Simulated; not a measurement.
# CaIn, space group I4/mmm: a projected density of states

Program: an electronic-structure code through its Python package.

The cells in order, each with its output:

```python
import warnings

import dft as az
import matplotlib.pyplot as plt
import numpy as np

MESH = (4, 4, 4)
SMEARING = 'Marzari-Vanderbilt'
SIGMA = 0.05
CUTOFF = 470
XC = 'pbesol'
EXTRA_BANDS = 22
```

```python
warnings.simplefilter('ignore', az.DeckWarning)
```

```python
vectors = np.array([
    [-3.67417, 3.67417, 4.21314],
    [3.67417, -3.67417, 4.21314],
    [3.67417, 3.67417, -4.21314],
])
cell = (
    az.Lattice.of(vectors)
    .atom('Ca', [0.75, 0.25, 0.5])
    .atom('Ca', [0.25, 0.75, 0.5])
    .atom('Ca', [0.7068, 0.7068, 0.0])
    .atom('Ca', [0.2932, 0.2932, 0.0])
    .atom('In', [0.78323, 0.78323, 0.56647])
    .atom('In', [0.78323, 0.21677, 0.0])
    .atom('In', [0.21677, 0.78323, 0.0])
    .atom('In', [0.21677, 0.21677, 0.43353])
)
```

```python
len(cell.resolved().sites)
```

    8

```python
setup = cell.calculation()
setup = setup.kpoints(mesh=MESH, center='gamma')
setup = setup.occupations(SMEARING, width=SIGMA)
setup = setup.basis(CUTOFF).functional(XC)
setup = setup.scf(extra_bands=EXTRA_BANDS)
setup = setup.density_of_states(projected=True, energy_step=0.05)
outcome = setup.run(threads=1, pin='off')
summary = outcome.report
```

```python
[(site.symbol, site.position_frac.round(4).tolist()) for site in outcome.lattice.sites]
```

    [(<Element.CA: 'Ca'>, [0.75, 0.25, 0.5]), (<Element.CA: 'Ca'>, [0.25, 0.75, 0.5]),
     (<Element.CA: 'Ca'>, [0.7068, 0.7068, 0.0]), (<Element.CA: 'Ca'>, [0.2932, 0.2932, 0.0]),
     (<Element.IN: 'In'>, [0.7832, 0.7832, 0.5665]), (<Element.IN: 'In'>, [0.7832, 0.2168, 0.0]),
     (<Element.IN: 'In'>, [0.2168, 0.7832, 0.0]), (<Element.IN: 'In'>, [0.2168, 0.2168, 0.4335])]

```python
dos = outcome.density_of_states()
energy = np.asarray(dos.energies_ev) - dos.fermi_ev
curves = {}
for site in outcome.projected_density_of_states().sites:
    for shell in site.shells:
        weight = sum(np.sum(curve.g_bin_mean_per_ev, axis=0) for curve in shell.curves)
        name = f'{site.species} {shell.label}'
        curves[name] = curves.get(name, 0) + weight
```

```python
window = (energy > -10) & (energy < 6)
fig, ax = plt.subplots(figsize=(5.5, 3.5))
for name, g in curves.items():
    if g[window].max() > 0.05:
        ax.plot(energy[window], g[window], label=name, lw=1)
        print(f'{name:8s} peak {g[window].max():7.3f} states/eV at {energy[window][g[window].argmax()]:6.2f} eV')
ax.set(xlabel='E - E_F (eV)', ylabel='states/eV')
ax.legend(fontsize=7)
fig.tight_layout()
fig.savefig('pdos.png', dpi=100)
```

    Ca 3S    peak   0.052 states/eV at  -2.21 eV
    Ca 4S    peak   1.816 states/eV at   1.54 eV
    Ca 3P    peak   0.110 states/eV at  -1.31 eV
    In 5S    peak   4.424 states/eV at  -5.76 eV
    In 5P    peak   6.919 states/eV at  -1.31 eV

Caveats:
- The mesh is modest for a metal, so energies can be off by several to tens of meV an atom and pressures by half a GPa or more; differences at equal mesh fare better.
- The empty d shell of the heavier alkali and alkaline-earth atoms, which makes much of a conduction band, may have no channel.
- Peaks are the largest values inside the energy window taken; deeper bands lie outside it.
- This cell is a computed structure, which may not be the phase found in nature.
- Curves are summed over the cell's atoms. Only shells that the potentials hold have channels, so projections don't add up to the total, least of all where a shell is missing (p of most metals); heights and places of peaks move with the mesh.
- The computed bands are complete only to about 4.3 eV above the Fermi level; beyond that the density of states is undercounted.
- The whole script took 11 s on 1 thread of Arm Neoverse V2 (shared host), peak memory 0.63 GiB.
